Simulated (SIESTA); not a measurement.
Runs of SIESTA 5.4.2 on ZrO2. Symmetry: Fm-3m, No. 225, cubic system. Conventional cell: a = 5.090 Å, b = 5.090 Å, c = 5.090 Å, α = 90.00°, β = 90.00°, γ = 90.00°. Around Zr (site symmetry m-3m) lie 8 O at 2.20 Å. O (site symmetry -43m) has 4 Zr at 2.20 Å as nearest neighbours. Measurements of this composition are mostly on another form, of space group No. 14.

| task | level | potentials or basis | cell | force tolerance | optimiser | energy shift | gap on the mesh (eV) | pressure (GPa) | V0 of scaled cells (Å³/atom) | relaxed volume (Å³/atom) | B0 (GPa) |
| --- | --- | --- | --- | --- | --- | --- | --- | --- | --- | --- | --- |
| equation of state | LDA | PseudoDojo 0.4 standard (LDA files), DZP (energy shift 0.003 Ry; two zetas on semicore shells) | as given | - | - | 0.003 Ry | - | - | (b) | - | 265 |
| relaxation of cell and atoms | vdW-DF-cx | PseudoDojo 0.4 standard (PBE files), DZP (energy shift 0.002 Ry; radii capped at 9.5 bohr) | relaxed | 0.01 eV/Å | - | 0.002 Ry | 3.09 | 0.0 | - | 11.13 | - |
| relaxation of cell and atoms | RPBE | PseudoDojo 0.4 standard (PBE files), DZP (energy shift 0.002 Ry; radii capped at 9.5 bohr) | relaxed | 0.04 eV/Å | CG | 0.002 Ry | 3.06 | -0.1 | - | (a) | - |
| relaxation of cell and atoms | PBE | PseudoDojo 0.4 standard (PBE files), SZ (energy shift 0.002 Ry) | relaxed to 2 GPa | 0.01 eV/Å | Broyden | 0.002 Ry | 2.08 | 2.0 | - | - | - |
| equation of state | PBEsol | PseudoDojo 0.4 standard (PBEsol files), DZP (energy shift 0.003 Ry; two zetas on semicore shells) | as given | - | - | 0.003 Ry | - | - | 11.08 | - | 250 |
| band structure | PBE | PseudoDojo 0.4 standard (PBE files), DZP (energy shift 0.01 Ry) | as given | - | - | 0.01 Ry | 3.16 | 5.2 | - | - | - |

Alike in all rows: no spin polarisation; k mesh 9 × 9 × 9; smearing fermi-dirac 0.05 eV; grid cutoff 800 Ry.

Estimate the missing entries.

(a) 11.59; (b) 10.85.

Caveats: the basis of atomic orbitals isn't converged, which shifts pressures, moduli and gaps; semicore shells carry a single zeta, which can move pressures by several GPa and volumes by a few percent (some runs); an odd mesh through Γ misses points on the zone boundary, where band edges often lie (some runs); the potentials were made for another functional, which shifts forces and pressure (some runs); the basis has no polarisation orbitals (some runs).

A k mesh can miss the band edges, and the runs leave out spin-orbit coupling on Zr.

Wall times with 3 atoms in the input: PBE band structure, 32 s; PBE cell relaxation, 68 s; vdW-DF-cx cell relaxation, 4 min; RPBE cell relaxation, 8.2 min; LDA equation of state, 11 min; PBEsol equation of state, 12 min. They ran on one thread of various AMD EPYC and Arm Neoverse processors. The times give a sense of scale, and aren't a controlled comparison. The hosts were shared, so the times are rough.
